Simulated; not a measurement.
## GaN: the change of energy above lowest point with volume scale

Free energy against uniform scaling of the volume at fixed shape and fractions; periodic cell, basis, potentials, k mesh and filling as listed. The results are calculated, by an electronic-structure code.

The cell before it is scaled or strained (space group Fm-3m, No. 225):
```
GaN
1.0
      0.0000     2.1352     2.1352
      2.1352     0.0000     2.1352
      2.1352     2.1352     0.0000
Ga N
1 1
Direct
  0.00000 0.00000 0.00000
  0.50000 0.50000 0.50000
```

Settings of every row: functional PBEsol; dispersion none; potentials PAW; wave cutoff 462.59 eV; density cutoff 1850.4 eV; k mesh 8x8x8; k shift 0x0x0; occupations fixed; smearing width 0 eV; spin none; SCF threshold exponent -9.

Limits: coarse k mesh, up to 40 meV an atom off; the cell comes from a prototype or a list of computed structures and needn't be the stable phase.

| row | volume scale | V (Å³/atom) | energy above lowest point (meV/atom) |
| --- | --- | --- | --- |
| 1 | 0.94 | 9.15 | 4.4 |
| 2 | 0.96 | 9.345 | 0 |
| 3 | 0.98 | 9.54 | 1.6 |
| 4 | 1 | 9.735 | ? |
| 5 | 1.02 | 9.929 | 20.3 |
| 6 | 1.04 | 10.124 | 36.3 |
| 7 | 1.06 | 10.319 | 56 |

Question: what energy above lowest point should row 4 give?

Worked fit of energy above lowest point. Take u = (V_r/V)^(2/3) − 1 with V_r = 9.7345 Å³ an atom, which is twice the finite (Eulerian) strain; such expansions in the strain, on which the Birch-Murnaghan equation of state is built, carry the rest volume and the bulk modulus. The shown rows have u = 0.04215, 0.0276, 0.01355, -0.0131, -0.02582, -0.03813. Least squares give energy above lowest point = 8.59 − 708.8 × u + 14231 × u² + 5450 × u³ meV/atom; a parabola predicts inner rows, each left out in turn, worse (root mean square 0.13 against 0.027 meV/atom). All shown rows lie on it to the printed digit. Its lowest point lies at u = 0.0246, or V = 9.387 Å³ an atom, and the curvature there gives the bulk modulus at fixed shape and fractions, B = (4/9)(1 + u)² E″(u)/V = 233 GPa. The withheld row has u = -3e-05, so the fit gives 8.59 − 708.8 × (-3e-05) + 14231 × (-3e-05)² + 5450 × (-3e-05)³ = 8.6 meV/atom.

The calculation gave 8.6 meV/atom. The fit meets it to the printed digit.

Time and hardware: 7 timed runs behind this (inputs of 2 atoms) needed 0.55 to 0.84 s of wall time each (median 0.6 s), on one thread of Arm Neoverse V1. The hosts were shared with other jobs. The program was a development build.
